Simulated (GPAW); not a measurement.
# Na2Te (Fm-3m) in GPAW: reference runs

Aim: a first look at Na2Te with PBE, on the cell as given and on a disturbed one.

All numbers are computed with GPAW 26.7.0; they aren't measurements. Logs are shortened: lines on timing, memory, paths and dates and some standing lists are left out, and cuts for length are marked. The log counts tension as positive stress, the text compression.

## Step 1: Starting point

The structure is cubic, space group Fm-3m (No. 225). Conventional cell: a = 7.314 Å, b = 7.314 Å, c = 7.314 Å, α = 90.00°, β = 90.00°, γ = 90.00°. Around Te (site symmetry m-3m) lie 8 Na at 3.17 Å. Na (site symmetry -43m) has 4 Te at 3.17 Å as nearest neighbours.

## Step 2: Single point, PBE

run.py

```python
from ase import Atoms
from ase.dft.bandgap import bandgap
from ase.io import write
from ase.units import Bohr, GPa
from gpaw import GPAW, PW
from gpaw.elf import elf_from_dft_calculation

atoms = Atoms(['Te', 'Na', 'Na'],
              cell=[[0.0, 3.657, 3.657],
                    [3.657, 0.0, 3.657],
                    [3.657, 3.657, 0.0]],
              scaled_positions=[[0.0, 0.0, 0.0],
                                [0.75, 0.75, 0.75],
                                [0.25, 0.25, 0.25]],
              pbc=True)

calc = GPAW(mode=PW(800),
            xc='PBE',
            kpts={'size': (6, 6, 6), 'gamma': True},
            occupations={'name': 'fermi-dirac', 'width': 0.05},
            nbands=20,
            convergence={'density': 1e-05, 'energy': 1e-05},
            maxiter=150,
            txt='gpaw.txt')
atoms.calc = calc
energy = atoms.get_potential_energy()
forces = atoms.get_forces()
stress = atoms.get_stress()
calc.write('gs.gpw')
write('result.traj', atoms)
print(f'Energy: {energy:.6f} eV')
print('Forces (eV/A):')
print(forces.round(4))
print('Stress (GPa):', (stress / GPa).round(3))
print('Fermi level:', round(calc.get_fermi_level(), 4), 'eV')
print(f'Gap: {bandgap(calc)[0]:.4f} eV, direct: {bandgap(calc, direct=True)[0]:.4f} eV')

# fields on the real-space grid
write('density.cube', atoms, data=calc.get_pseudo_density() * Bohr**3)
write('potential.cube', atoms, data=calc.get_electrostatic_potential())
write('elf.cube', atoms, data=elf_from_dft_calculation(calc).data)
```

Potentials or basis: GPAW PAW data sets (gpaw-data 1.2.1), pw.

Run with:

```bash
$ OMP_NUM_THREADS=1 python run.py
```

gpaw.txt:

```text
__  _  _
 | _ |_)|_||  |
 |__||  | ||/\| - 26.7.0

Input parameters:
  mode=PW(ecut=800.0),
  convergence={'density': 1e-05, 'energy': 1e-05},
  kpts=MonkhorstPack(size=(6, 6, 6), gamma=True),
  maxiter=150,
  nbands=20,
  occupations=Occupations(name='fermi-dirac', width=0.05),
  xc=XC(name='PBE')

Diagonalizing LCAO Hamiltonian
Converting LCAO to pw mode

                        Na

             Na

       Te

Atoms  # Å, Bohr magnetons
|   | symbol |        x |        y |        z |    initial magnetic moments |
|---|--------|----------|----------|----------|-----------------------------|
| 0 |     Te | 0.000000 | 0.000000 | 0.000000 | ( 0.0000,  0.0000,  0.0000) |
| 1 |     Na | 5.485500 | 5.485500 | 5.485500 | ( 0.0000,  0.0000,  0.0000) |
| 2 |     Na | 1.828500 | 1.828500 | 1.828500 | ( 0.0000,  0.0000,  0.0000) |

Unit cell  # Å
| periodic |        x |        y |        z |  lengths |    angles |
|----------|----------|----------|----------|----------|-----------|
|      yes | 0.000000 | 3.657000 | 3.657000 | 5.171779 | 60.000000 |
|      yes | 3.657000 | 0.000000 | 3.657000 | 5.171779 | 60.000000 |
|      yes | 3.657000 | 3.657000 | 0.000000 | 5.171779 | 60.000000 |

Number of symmetries: 48
Symmetry operations  # r_c * U_cc + t_c -> r_c
|    | kind |            matrix            |
|----|------|------------------------------|
|  0 |  σ   |  1, 0, 0,  1, 0,-1,  1,-1, 0 |
|  1 |  C2  |  1, 0, 0,  1,-1, 0,  1, 0,-1 |
|  2 |  E   |  1, 0, 0,  0, 1, 0,  0, 0, 1 |
|  3 |  σ   |  1, 0, 0,  0, 0, 1,  0, 1, 0 |
|  4 |  C4  |  1, 0,-1,  1, 0, 0,  1,-1, 0 |
|  5 |  S6  |  1, 0,-1,  1,-1, 0,  1, 0, 0 |
|  6 |  σ   |  1, 0,-1,  0, 1,-1,  0, 0,-1 |
|  7 |  C3  |  1, 0,-1,  0, 0,-1,  0, 1,-1 |
|  8 |  S6  |  1,-1, 0,  1, 0, 0,  1, 0,-1 |
|  9 |  C4  |  1,-1, 0,  1, 0,-1,  1, 0, 0 |
| 10 |  C3  |  1,-1, 0,  0,-1, 1,  0,-1, 0 |
| 11 |  σ   |  1,-1, 0,  0,-1, 0,  0,-1, 1 |
| 12 |  σ   |  0, 1, 0,  1, 0, 0,  0, 0, 1 |
| 13 |  C4  |  0, 1, 0,  0, 1,-1, -1, 1, 0 |
| 14 |  C3  |  0, 1, 0,  0, 0, 1,  1, 0, 0 |
| 15 |  S6  |  0, 1, 0, -1, 1, 0,  0, 1,-1 |
| 16 |  C2  |  0, 1,-1,  1, 0,-1,  0, 0,-1 |
| 17 |  σ   |  0, 1,-1,  0, 1, 0, -1, 1, 0 |
| 18 |  S4  |  0, 1,-1,  0, 0,-1,  1, 0,-1 |
| 19 |  C4  |  0, 1,-1, -1, 1, 0,  0, 1, 0 |
| 20 |  C3  |  0, 0, 1,  1, 0, 0,  0, 1, 0 |
| 21 |  σ   |  0, 0, 1,  0, 1, 0,  1, 0, 0 |
| 22 |  S6  |  0, 0, 1,  0,-1, 1, -1, 0, 1 |
| 23 |  C4  |  0, 0, 1, -1, 0, 1,  0,-1, 1 |
| 24 |  S4  |  0, 0,-1,  1, 0,-1,  0, 1,-1 |
| 25 |  C3  |  0, 0,-1,  0, 1,-1,  1, 0,-1 |
| 26 |  C2  |  0, 0,-1,  0,-1, 0, -1, 0, 0 |
| 27 |  S6  |  0, 0,-1, -1, 0, 0,  0,-1, 0 |
| 28 |  S4  |  0,-1, 1,  1,-1, 0,  0,-1, 0 |
| 29 |  C4  |  0,-1, 1,  0, 0, 1, -1, 0, 1 |
| 30 |  C2  |  0,-1, 1,  0,-1, 0,  1,-1, 0 |
| 31 |  σ   |  0,-1, 1, -1, 0, 1,  0, 0, 1 |
| 32 |  C3  |  0,-1, 0,  1,-1, 0,  0,-1, 1 |
| 33 |  S6  |  0,-1, 0,  0, 0,-1, -1, 0, 0 |
| 34 |  S4  |  0,-1, 0,  0,-1, 1,  1,-1, 0 |
| 35 |  C2  |  0,-1, 0, -1, 0, 0,  0, 0,-1 |
| 36 |  C2  | -1, 1, 0,  0, 1, 0,  0, 1,-1 |
| 37 |  S6  | -1, 1, 0,  0, 1,-1,  0, 1, 0 |
| 38 |  S4  | -1, 1, 0, -1, 0, 1, -1, 0, 0 |
| 39 |  C3  | -1, 1, 0, -1, 0, 0, -1, 0, 1 |
| 40 |  S6  | -1, 0, 1,  0, 0, 1,  0,-1, 1 |
| 41 |  C2  | -1, 0, 1,  0,-1, 1,  0, 0, 1 |
| 42 |  C3  | -1, 0, 1, -1, 1, 0, -1, 0, 0 |
| 43 |  S4  | -1, 0, 1, -1, 0, 0, -1, 1, 0 |
| 44 |  C2  | -1, 0, 0,  0, 0,-1,  0,-1, 0 |
| 45 |  i   | -1, 0, 0,  0,-1, 0,  0, 0,-1 |
| 46 |  σ   | -1, 0, 0, -1, 1, 0, -1, 0, 1 |
| 47 |  C2  | -1, 0, 0, -1, 0, 1, -1, 1, 0 |

BZ-sampling:
  Number of BZ points: 216
  Number of IBZ points: 16

  Monkhorst-Pack size: [6, 6, 6]
  Monkhorst-Pack shift: [0.08333333333333333, 0.08333333333333333, 0.08333333333333333]

K-points  # in reciprocal-cell coordinates
|     |                                coordinates |     weight |
|-----|--------------------------------------------|------------|
|   0 | (  0.00000000,   0.00000000,   0.00000000) | 0.00462963 |
|   1 | (  0.16666667,   0.16666667,   0.00000000) | 0.02777778 |
|   2 | (  0.16666667,   0.16666667,   0.16666667) | 0.03703704 |
|   3 | (  0.33333333,   0.16666667,   0.16666667) | 0.05555556 |
|   4 | (  0.33333333,   0.33333333,  -0.33333333) | 0.05555556 |
|   5 | (  0.33333333,   0.33333333,   0.00000000) | 0.02777778 |
|   6 | (  0.33333333,   0.33333333,   0.16666667) | 0.11111111 |
|   7 | (  0.33333333,   0.33333333,   0.33333333) | 0.03703704 |
|   8 | (  0.50000000,   0.33333333,  -0.33333333) | 0.11111111 |
|   9 | (  0.50000000,   0.33333333,  -0.16666667) | 0.05555556 |
| ... |                                            |            |
|  15 | (  0.50000000,   0.50000000,   0.50000000) | 0.01851852 |

Plane wave coefficients: 5040
Cutoff: 800.0 eV

Spin-components: 1 (collinear spins)
Bands:           20
Projectors:      15
Spin-degeneracy: 2
Datatype:        complex128

Parallelization:
  kpt:    1
  domain: 1
  band:   1

Density:
  Valence electrons: 20.0
  Components: 1
  Grid points: [35 35 35]
  Charge: 0.0  # |e|

Potential:
  Grid points: [35 35 35]

species:
  Te:
    name:    Tellurium
    Z:       52.0
    valence: 6
    core:    46
    charge:  0.0  # [|e|]
    compensation charges:
      type: gauss
      rc: 0.36  # [Å]
      lmax: 2
    cutoffs:
      filter: 2.09  # [Å]
      core: 3.17  # [Å]
    projectors
    | kind |    occ | energy [eV] | rcut [Å] |
    |------|--------|-------------|----------|
    |   5s |  2.000 |     -15.089 |    1.180 |
    |   5p |  4.000 |      -5.955 |    1.196 |
    |    s |        |      12.123 |    1.180 |
    |    p |        |      21.256 |    1.196 |
    |    d |        |       0.000 |    1.238 |

    Using partial waves for Te as LCAO basis

  Na:
    name:    Sodium
    Z:       11.0
    valence: 7
    core:    4
    charge:  0.0  # [|e|]
    compensation charges:
      type: gauss
      rc: 0.37  # [Å]
      lmax: 2
    cutoffs:
      filter: 2.17  # [Å]
      core: 2.59  # [Å]
    projectors
    | kind |    occ | energy [eV] | rcut [Å] |
    |------|--------|-------------|----------|
    |   3s |  1.000 |      -2.744 |    1.201 |
    |   2p |  6.000 |     -28.672 |    1.217 |
    |   3p |  0.000 |      -0.743 |    1.217 |
    |    s |        |      24.468 |    1.201 |
    |    d |        |       0.000 |    1.238 |

    Using partial waves for Na as LCAO basis

Reference energy: -193627.904429  # eV

eigensolver:
  PPCG
  Converge bands: occupied
  niter=2

density mixing:
  MSR1-Mixer
  Pratt-step length: 0.05
  Maximum mixing coefficient: 0.75
  Old densities: 10
  SVD Regularization: 0.005
  Good broyden scale: 1.0
  Trust region scale: 1.0
  Backstep threshold: 4.0
  History deletion threshold: 6.0
  Fourier metric: weight=20.0, sigma=0.015

occupation numbers:
  Fermi-Dirac:
    width: 0.0500  # eV

poisson solver:
  ecut: 6400.0  # eV

xc functional:
  name: PBE with 2 nearest neighbor stencil

convergence criteria:
- Maximum integral of absolute [dens]ity change: 1e-05 electrons / valence electron
- Maximum [total energy] change in last 3 cyles: 1e-05 eV / valence electron
- Maximum integral of absolute [eigenst]ate change: 4e-08 eV^2 / valence electron
maximum number of iterations: 150

SCF iterations
|iter     | |      energy | eigst |  dens |
|---------|-|-------------|-------|-------|
|iter:   1| |   -8.770902 | -0.48 |       |
|iter:   2| |   -8.748238 | -2.64 | -1.23 |
|iter:   3| |   -8.660162 | -2.48 | -1.26 |
|iter:   4| |   -8.665166 | -3.80 | -1.80 |
|iter:   5| |   -8.666297 | -4.32 | -2.27 |
|iter:   6| |   -8.666346 | -5.59 | -3.13 |
|iter:   7| |   -8.666348c| -6.99 | -3.71 |
|iter:   8| |   -8.666348c| -8.54c| -4.71 |
|iter:   9| |   -8.666348c| -8.40c| -5.14c|

Converged in 9 steps
Energy contributions relative to reference atoms: (reference = -193627.904429)

Energy contributions:
  Kinetic:          14.220020
  Coulomb:         -13.904682
  Zero:              0.149387
  External:          0.000000
  Xc:               -9.131073
  Entropy:          -0.000000
  Spinorbit:         0.000000
  ----------------------------
  Free energy:      -8.666348
  Extrapolated:     -8.666348

dipole moment: (-31.124259, -31.124259, -31.124259)  # |e|*Ang

Fermi level: 1.600
Eigenvalues  # (at kpt = [0.000, 0.000, 0.000])
| band index |      eig [eV] | occ [0-2] |
|------------|---------------|-----------|
|          0 |       -22.432 |     2.000 |
|        ... |               |           |
|          2 |       -22.432 |     2.000 |
|          3 |       -22.414 |     2.000 |
|          4 |       -22.414 |     2.000 |
|          5 |       -22.414 |     2.000 |
|          6 |        -8.555 |     2.000 |
|          7 |         0.572 |     2.000 |
|          8 |         0.572 |     2.000 |
|          9 |         0.572 |     2.000 |
|         10 |         2.635 |     0.000 |
|         11 |         6.295 |     0.000 |
|         12 |         6.295 |     0.000 |
|         13 |         6.295 |     0.000 |
|         14 |         8.130 |     0.000 |
|         15 |         8.130 |     0.000 |
|         16 |         9.442 |     0.000 |
|         17 |         9.442 |     0.000 |
|        ... |               |           |
|         19 |         9.561 |     0.000 |

Gap: 2.064 eV
Transition (v -> c):
  (s=0, k=0, n=9, [0.00, 0.00, 0.00]) -> (s=0, k=0, n=10, [0.00, 0.00, 0.00])
No difference between direct/indirect transitions

Forces  # eV/Ang
|        x |        y |        z |
|----------|----------|----------|
| -0.00000 | -0.00000 | -0.00000 |  # Te   0
|  0.00000 |  0.00000 | -0.00000 |  # Na   1
|  0.00000 |  0.00000 |  0.00000 |  # Na   2

Stress tensor  # eV/Ang^3
|         x |         y |         z |
|-----------|-----------|-----------|
| -0.000804 |  0.000000 | -0.000000 |
|  0.000000 | -0.000804 |  0.000000 |
| -0.000000 |  0.000000 | -0.000804 |

# Writing to gs.gpw (mode='')
```

It took 30 s on 1 thread of Arm Neoverse V2, shared host; peak memory 0.23 GiB.

Results:

| Quantity | Value |
| --- | --- |
| Free energy | -8.6663 eV |
| Pressure | 0.1 GPa |
| Band gap on the k mesh | 2.06 eV, direct |

Caveat: spin-orbit coupling is left out, which moves the levels of the heavy elements.

## Step 3: Single point, PBE (atoms moved at random, drawn with an rms of 0.05 Å)

Changes to run.py since step 2:

```diff
@@ -3,5 +3,4 @@
 from ase.io import write
-from ase.units import Bohr, GPa
+from ase.units import GPa
 from gpaw import GPAW, PW
-from gpaw.elf import elf_from_dft_calculation
 
@@ -11,5 +10,5 @@
                     [3.657, 3.657, 0.0]],
-              scaled_positions=[[0.0, 0.0, 0.0],
-                                [0.75, 0.75, 0.75],
-                                [0.25, 0.25, 0.25]],
+              scaled_positions=[[-0.007935, 0.00414, -0.001356],
+                                [0.744005, 0.748161, 0.751655],
+                                [0.247925, 0.239806, 0.247615]],
               pbc=True)
@@ -36,6 +35 @@
 print(f'Gap: {bandgap(calc)[0]:.4f} eV, direct: {bandgap(calc, direct=True)[0]:.4f} eV')
-
-# fields on the real-space grid
-write('density.cube', atoms, data=calc.get_pseudo_density() * Bohr**3)
-write('potential.cube', atoms, data=calc.get_electrostatic_potential())
-write('elf.cube', atoms, data=elf_from_dft_calculation(calc).data)
```

Potentials or basis: GPAW PAW data sets (gpaw-data 1.2.1), pw.

Run with:

```bash
$ OMP_NUM_THREADS=1 python run.py
```

gpaw.txt:

```text
__  _  _
 | _ |_)|_||  |
 |__||  | ||/\| - 26.7.0

Input parameters:
  mode=PW(ecut=800.0),
  convergence={'density': 1e-05, 'energy': 1e-05},
  kpts=MonkhorstPack(size=(6, 6, 6), gamma=True),
  maxiter=150,
  nbands=20,
  occupations=Occupations(name='fermi-dirac', width=0.05),
  xc=XC(name='PBE')

Diagonalizing LCAO Hamiltonian
Converting LCAO to pw mode

                        Na

             Na

       Te

Atoms  # Å, Bohr magnetons
|   | symbol |        x |         y |         z |    initial magnetic moments |
|---|--------|----------|-----------|-----------|-----------------------------|
| 0 |     Te | 0.010181 | -0.033977 | -0.013878 | ( 0.0000,  0.0000,  0.0000) |
| 1 |     Na | 5.484827 |  5.469629 |  5.456851 | ( 0.0000,  0.0000,  0.0000) |
| 2 |     Na | 1.782499 |  1.812190 |  1.783632 | ( 0.0000,  0.0000,  0.0000) |

Unit cell  # Å
| periodic |        x |        y |        z |  lengths |    angles |
|----------|----------|----------|----------|----------|-----------|
|      yes | 0.000000 | 3.657000 | 3.657000 | 5.171779 | 60.000000 |
|      yes | 3.657000 | 0.000000 | 3.657000 | 5.171779 | 60.000000 |
|      yes | 3.657000 | 3.657000 | 0.000000 | 5.171779 | 60.000000 |

Number of symmetries: 1
Symmetry operations  # r_c * U_cc + t_c -> r_c
|   | kind |            matrix            |
|---|------|------------------------------|
| 0 |  E   |  1, 0, 0,  0, 1, 0,  0, 0, 1 |

BZ-sampling:
  Number of BZ points: 216
  Number of IBZ points: 112

  Monkhorst-Pack size: [6, 6, 6]
  Monkhorst-Pack shift: [0.08333333333333333, 0.08333333333333333, 0.08333333333333333]

K-points  # in reciprocal-cell coordinates
|     |                                coordinates |     weight |
|-----|--------------------------------------------|------------|
|   0 | (  0.00000000,   0.00000000,   0.00000000) | 0.00462963 |
|   1 | (  0.00000000,   0.00000000,   0.16666667) | 0.00925926 |
|   2 | (  0.00000000,   0.00000000,   0.33333333) | 0.00925926 |
|   3 | (  0.00000000,   0.00000000,   0.50000000) | 0.00462963 |
|   4 | (  0.00000000,   0.16666667,  -0.33333333) | 0.00925926 |
|   5 | (  0.00000000,   0.16666667,  -0.16666667) | 0.00925926 |
|   6 | (  0.00000000,   0.16666667,   0.00000000) | 0.00925926 |
|   7 | (  0.00000000,   0.16666667,   0.16666667) | 0.00925926 |
|   8 | (  0.00000000,   0.16666667,   0.33333333) | 0.00925926 |
|   9 | (  0.00000000,   0.16666667,   0.50000000) | 0.00925926 |
| ... |                                            |            |
| 111 | (  0.50000000,   0.50000000,   0.50000000) | 0.00462963 |

Plane wave coefficients: 5040
Cutoff: 800.0 eV

Spin-components: 1 (collinear spins)
Bands:           20
Projectors:      15
Spin-degeneracy: 2
Datatype:        complex128

Parallelization:
  kpt:    1
  domain: 1
  band:   1

Density:
  Valence electrons: 20.0
  Components: 1
  Grid points: [35 35 35]
  Charge: 0.0  # |e|

Potential:
  Grid points: [35 35 35]

species:
  Te:
    name:    Tellurium
    Z:       52.0
    valence: 6
    core:    46
    charge:  0.0  # [|e|]
    compensation charges:
      type: gauss
      rc: 0.36  # [Å]
      lmax: 2
    cutoffs:
      filter: 2.09  # [Å]
      core: 3.17  # [Å]
    projectors
    | kind |    occ | energy [eV] | rcut [Å] |
    |------|--------|-------------|----------|
    |   5s |  2.000 |     -15.089 |    1.180 |
    |   5p |  4.000 |      -5.955 |    1.196 |
    |    s |        |      12.123 |    1.180 |
    |    p |        |      21.256 |    1.196 |
    |    d |        |       0.000 |    1.238 |

    Using partial waves for Te as LCAO basis

  Na:
    name:    Sodium
    Z:       11.0
    valence: 7
    core:    4
    charge:  0.0  # [|e|]
    compensation charges:
      type: gauss
      rc: 0.37  # [Å]
      lmax: 2
    cutoffs:
      filter: 2.17  # [Å]
      core: 2.59  # [Å]
    projectors
    | kind |    occ | energy [eV] | rcut [Å] |
    |------|--------|-------------|----------|
    |   3s |  1.000 |      -2.744 |    1.201 |
    |   2p |  6.000 |     -28.672 |    1.217 |
    |   3p |  0.000 |      -0.743 |    1.217 |
    |    s |        |      24.468 |    1.201 |
    |    d |        |       0.000 |    1.238 |

    Using partial waves for Na as LCAO basis

Reference energy: -193627.904429  # eV

eigensolver:
  PPCG
  Converge bands: occupied
  niter=2

density mixing:
  MSR1-Mixer
  Pratt-step length: 0.05
  Maximum mixing coefficient: 0.75
  Old densities: 10
  SVD Regularization: 0.005
  Good broyden scale: 1.0
  Trust region scale: 1.0
  Backstep threshold: 4.0
  History deletion threshold: 6.0
  Fourier metric: weight=20.0, sigma=0.015

occupation numbers:
  Fermi-Dirac:
    width: 0.0500  # eV

poisson solver:
  ecut: 6400.0  # eV

xc functional:
  name: PBE with 2 nearest neighbor stencil

convergence criteria:
- Maximum integral of absolute [dens]ity change: 1e-05 electrons / valence electron
- Maximum [total energy] change in last 3 cyles: 1e-05 eV / valence electron
- Maximum integral of absolute [eigenst]ate change: 4e-08 eV^2 / valence electron
maximum number of iterations: 150

SCF iterations
|iter     | |      energy | eigst |  dens |
|---------|-|-------------|-------|-------|
|iter:   1| |   -8.768228 | -0.48 |       |
|iter:   2| |   -8.745484 | -2.64 | -1.23 |
|iter:   3| |   -8.657006 | -2.48 | -1.26 |
|iter:   4| |   -8.662005 | -3.80 | -1.80 |
|iter:   5| |   -8.663133 | -4.32 | -2.27 |
|iter:   6| |   -8.663182 | -5.60 | -3.13 |
|iter:   7| |   -8.663184c| -6.99 | -3.71 |
|iter:   8| |   -8.663184c| -8.53c| -4.71 |
|iter:   9| |   -8.663184c| -8.40c| -5.14c|

Converged in 9 steps
Energy contributions relative to reference atoms: (reference = -193627.904429)

Energy contributions:
  Kinetic:          14.261526
  Coulomb:         -13.937874
  Zero:              0.149368
  External:          0.000000
  Xc:               -9.136204
  Entropy:          -0.000000
  Spinorbit:         0.000000
  ----------------------------
  Free energy:      -8.663184
  Extrapolated:     -8.663184

dipole moment: (0.156603, 30.362073, -0.387578)  # |e|*Ang

Fermi level: 1.607
Eigenvalues  # (at kpt = [0.000, 0.000, 0.000])
| band index |      eig [eV] | occ [0-2] |
|------------|---------------|-----------|
|          0 |       -22.433 |     2.000 |
|        ... |               |           |
|          2 |       -22.431 |     2.000 |
|          3 |       -22.414 |     2.000 |
|          4 |       -22.414 |     2.000 |
|          5 |       -22.413 |     2.000 |
|          6 |        -8.555 |     2.000 |
|          7 |         0.555 |     2.000 |
[... 8 lines left out ...]
|         16 |         9.417 |     0.000 |
|         17 |         9.438 |     0.000 |
|        ... |               |           |
|         19 |         9.565 |     0.000 |

Gap: 2.047 eV
Transition (v -> c):
  (s=0, k=0, n=9, [0.00, 0.00, 0.00]) -> (s=0, k=0, n=10, [0.00, 0.00, 0.00])
No difference between direct/indirect transitions

Forces  # eV/Ang
|        x |        y |        z |
|----------|----------|----------|
| -0.07157 |  0.03356 | -0.04703 |  # Te   0
| -0.00714 | -0.02029 |  0.00956 |  # Na   1
|  0.07869 | -0.01327 |  0.03747 |  # Na   2

Stress tensor  # eV/Ang^3
|         x |         y |         z |
|-----------|-----------|-----------|
| -0.000897 | -0.000170 | -0.000077 |
| -0.000170 | -0.000907 | -0.000577 |
| -0.000077 | -0.000577 | -0.000902 |

# Writing to gs.gpw (mode='')
```

Wall time 3.1 min (1 thread of Arm Neoverse V2, shared host); peak memory 0.49 GiB.

Results:

```yaml
Free_energy: -8.6632 eV
Pressure: 0.1 GPa
Largest_force: 0.092 eV/Å
Band_gap_on_the_k_mesh: 2.05 eV, direct
```

Forces on the atoms (eV/Å):
```
Te  -0.072  0.034 -0.047
Na  -0.007 -0.020  0.010
Na   0.079 -0.013  0.037
```

Stress tensor (GPa, compression positive):
```
0.14 0.03 0.01
0.03 0.15 0.09
0.01 0.09 0.14
```

Caveat: spin-orbit coupling is left out, which moves the levels of the heavy elements.
